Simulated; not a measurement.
Theory: DFT PBE, scalar-relativistic, plane waves, PAW. Settings: cutoff 420 eV, Γ-centred meshes spaced at most about 0.3 Å⁻¹, and about 0.25 Å⁻¹ or finer for metals (2π included), Gaussian smearing. No spin polarisation.

These are static total energies at zero pressure.

**Question.** Which of these relaxed structures of LiTaS₂ is the lowest in energy?
A. Space group P6_3/mmc (No. 194), hexagonal, a = 3.357 Å, c = 12.957 Å. Li has 6 S at 2.55 Å and 2 Ta at 3.24 Å; around Ta lie 6 S at 2.50 Å and 2 Li at 3.24 Å; S has 3 Ta at 2.50 Å and 3 Li at 2.55 Å.
B. Space group P-3m1 (No. 164), trigonal, a = 3.370 Å, c = 6.498 Å. Li has 6 S at 2.56 Å and 2 Ta at 3.25 Å; around Ta lie 6 S at 2.51 Å and 2 Li at 3.25 Å; S has 3 Ta at 2.51 Å and 3 Li at 2.56 Å.
C. Space group P4/mmm (No. 123), tetragonal, a = 4.753 Å, c = 3.327 Å. Li is surrounded by 8 S at 2.90 Å and 2 Li at 3.33 Å; around Ta lie 4 S at 2.38 Å; around S lie 2 Ta at 2.38 Å and 4 Li at 2.90 Å.

**Answer.** A. The next of these, B, lies 163 meV/atom higher. Counting S atoms around Li and Ta (those within 1.25 times the shortest such distance or 1.15 times the sum of covalent radii; the shortest distance is added where it is long for a bond): A has Li 6, Ta 6; B has Li 6, Ta 6; C has Li 8 from 2.9 Å, Ta 4. Origin: A, reached from a Materials Project cell; B and C, invented.

These runs have no spin–orbit coupling, which can matter for Ta. Cells relaxed within their symmetry can be saddle points. Some candidate types were left out of the draw beforehand, so a known form may be missing.
